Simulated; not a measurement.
The geometry is COD entry 1511189, unchecked; take it as a test cell.

An input for Sc$_{3}$InB: DFT, PBE, all-electron LAPW, scalar-relativistic.

```yaml
crystal:
  lattice:
    - [4.56, 0.0, 0.0]
    - [0.0, 4.56, 0.0]
    - [0.0, 0.0, 4.56]
  atoms:
    - { symbol: Sc, position: [0.0, 0.5, 0.5] }
    - { symbol: Sc, position: [0.5, 0.0, 0.5] }
    - { symbol: Sc, position: [0.5, 0.5, 0.0] }
    - { symbol: In, position: [0.0, 0.0, 0.0] }
    - { symbol: B, position: [0.5, 0.5, 0.5] }
kpoints:
  mp_grid: { grid: [6, 6, 6] }
  band_path:
    path:
      - [0.0, 0.0, 0.0]
      - [0.0, 0.5, 0.0]
      - [0.5, 0.5, 0.0]
      - [0.0, 0.0, 0.0]
      - [0.5, 0.5, 0.5]
      - [0.0, 0.5, 0.0]
      - [0.5, 0.5, 0.5]
      - [0.5, 0.5, 0.0]
    npoints: 8
scf:
  occupations: { method: fermi_dirac, width: 0.03 }
hamiltonian:
  xc: pbe
  pseudopotentials: { kind: all_electron, lapw: { basis_error: 0.001 } }
output:
  forces: true
  stress: true
  eigenvalues: true
  populations: true
  dos: { projected: true, de: 0.2, e_range: [-14, 8] }
```

Set-up and iterations as logged by the program (the results part is left out, to be predicted):

```
Sc: projections on atomic orbitals take those of the free atom 1s2 2s2 2p6 3s2 3p6 3d1 4s2, of charge +0.00 (hamiltonian.pseudopotentials.projection_atoms)
In: projections on atomic orbitals take those of the free atom 1s2 2s2 2p6 3s2 3p6 3d10 4s2 4p6 4d10 5s2 5p1, of charge +0.00 (hamiltonian.pseudopotentials.projection_atoms)
B: projections on atomic orbitals take those of the free atom 1s2 2s2 2p1, of charge +0.00 (hamiltonian.pseudopotentials.projection_atoms)
LAPW: plane waves up to 8.116 Å⁻¹, error target 1.0e-3 eV per atom; small_component_spin mean_spin; B in spheres of 0.951 Å, 5 of its electrons in bands, Dirac shells []; Sc in spheres of 1.329 Å, 11 of its electrons in bands, Dirac shells []; In in spheres of 1.418 Å, 21 of its electrons in bands, Dirac shells []
Engine: dft
Pseudopotentials: kind: all_electron
Pseudopotential: Sc, LAPW, valence charge 11, Koelling and Harmon's equation, gaussian nucleus
Pseudopotential: In, LAPW, valence charge 21, Koelling and Harmon's equation, gaussian nucleus
Pseudopotential: B, LAPW, valence charge 5, Koelling and Harmon's equation, gaussian nucleus
Functional definition: PBE
  parameter kappa = 0.804
  parameter beta = 0.06672455060314922
  exchange = pbe_x(kappa = kappa, mu = beta*pi^2/3)
  correlation = pbe_c(beta = beta)
Crystal: 5 atoms, lattice volume = 94.819 Å³
Basis set: ecut = 250.93907509268092 eV, 847 PW (Γ), exchange–correlation at level 2
Bands: 36, of which v1, the nominal top of the filled ones, is band 30 counted from 1 (29 counted from 0)
Symmetry: 48 space group operations
Space group: Pm-3m (ITA 221), of the structure as read, at distance tolerance 4.6e-5 Å
k-points: 20 of 216
Non-local potential: Sc, projectors of the file, none
Non-local potential: In, projectors of the file, none
Non-local potential: B, projectors of the file, none
Initial density: superposition of atomic densities (chi_scale 0.1, normalization cell, long waves kept (reshape's long-wave potential 0.00 eV rms))
Initial wavefunctions: plane waves of lowest kinetic energy (no species holds an atomic orbital)
Functional: x = pbe(κ = 0.804, μ = 0.2195149727645171), c = pbe(β = 0.06672455060314922)
iter 1 solved again at ethr=2.91e-2 eV; its pass at ethr=1.00e-1 eV (dr2=1.72e1 eV) is discarded
SCF iter   1: F=—  HF=-223115.534111 eV  |F-HF|=—  |Δ(HF+E_count)|=         —  Δρ=8.32e-2  dr2=1.72e1  ethr=2.91e-2  ⟨swp⟩=2.0  Hψ=4969  notcnv=0
SCF iter   2: F=—  HF=-223111.309170 eV  |F-HF|=—  |Δ(HF+E_count)|=    4.22e0  Δρ=2.94e-2  dr2=2.79e0  ethr=2.91e-2  ⟨swp⟩=3.0  Hψ=2337  notcnv=0
SCF iter   3: F=—  HF=-223110.821800 eV  |F-HF|=—  |Δ(HF+E_count)|=   4.87e-1  Δρ=1.65e-2  dr2=7.83e-1  ethr=4.73e-3  ⟨swp⟩=2.3  Hψ=2342  notcnv=0
iter 4 solved again at ethr=6.23e-5 eV; its pass at ethr=1.33e-3 eV (dr2=3.67e-2 eV) is discarded
SCF iter   4: F=—  HF=-223110.686879 eV  |F-HF|=—  |Δ(HF+E_count)|=         —  Δρ=5.64e-3  dr2=3.67e-2  ethr=6.23e-5  ⟨swp⟩=2.0  Hψ=3963  notcnv=0
the basis was enlarged: its passes take 429.5 KiB over the memory plan, 2 of 2 planned eigensolver slots
SCF iter   5: F=—  HF=-223110.669270 eV  |F-HF|=—  |Δ(HF+E_count)|=   1.76e-2  Δρ=1.99e-3  dr2=5.43e-3  ethr=6.22e-5  ⟨swp⟩=3.0  Hψ=2423  notcnv=0
SCF iter   6: F=—  HF=-223110.668856 eV  |F-HF|=—  |Δ(HF+E_count)|=   4.14e-4  Δρ=6.72e-4  dr2=5.56e-4  ethr=9.20e-6  ⟨swp⟩=2.0  Hψ=2229  notcnv=0
SCF iter   7: F=—  HF=-223110.668925 eV  |F-HF|=—  |Δ(HF+E_count)|=   6.93e-5  Δρ=2.09e-4  dr2=5.76e-5  ethr=9.42e-7  ⟨swp⟩=2.5  Hψ=2246  notcnv=0
SCF iter   8: F=—  HF=-223110.668799 eV  |F-HF|=—  |Δ(HF+E_count)|=   1.26e-4  Δρ=1.04e-4  dr2=1.65e-5  ethr=9.76e-8  ⟨swp⟩=3.0  Hψ=2398  notcnv=0
SCF iter   9: F=—  HF=-223110.668796 eV  |F-HF|=—  |Δ(HF+E_count)|=   3.66e-6  Δρ=3.85e-5  dr2=2.48e-6  ethr=2.80e-8  ⟨swp⟩=2.5  Hψ=2243  notcnv=0
SCF iter  10: F=-223110.668795 eV  HF=-223110.668795 eV  |F-HF|=2.03e-8  |Δ(HF+E_count)|=   3.39e-7  Δρ=6.60e-6  dr2=6.94e-8  ethr=4.20e-9  ⟨swp⟩=2.0  Hψ=2229  notcnv=0
```

Spin polarisation is left out, and whether a magnetic state lies lower isn't shown here.

**Question.** What pressure will this run report?

**Answer.** 7.70 GPa (positive in compression).

**Question.** Is there a band gap?

**Answer.** none: with an odd electron count and no spin polarisation the bands can't all be full, a metal in this set-up (spin order or a larger cell could open a gap).

Run time: the run behind this (5 atoms in its input) needed 16 s of wall time on 2 threads (processor not recorded). The program was a development build.
